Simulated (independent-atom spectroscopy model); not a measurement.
# Neutron scattering length density of CaSiSnO₅

Material: CaSiSnO₅, density 4.55 g/cm³ (from a cell in the Crystallography Open Database). Computed from tabulated neutron scattering lengths and cross sections; absorption goes as the wavelength, and magnetic scattering is left out.

Wavelength 1.798 Å.

| Item | Value |
| --- | --- |
| Scattering length density | 4.53 × 10⁻⁶ Å⁻² |
| Critical q | 0.0151 Å⁻¹ |
| Absorption coefficient | 0.0126 cm⁻¹ |
| Incoherent coefficient | 0.000780 cm⁻¹ |
| N × coherent cross section (no crystal structure) | 0.318 cm⁻¹ |
| 1/e length, absorption and incoherent | 747 mm |
| X-ray scattering length density at Cu Kα (rₑNΣf₁, Henke) | 36.2 × 10⁻⁶ Å⁻² |
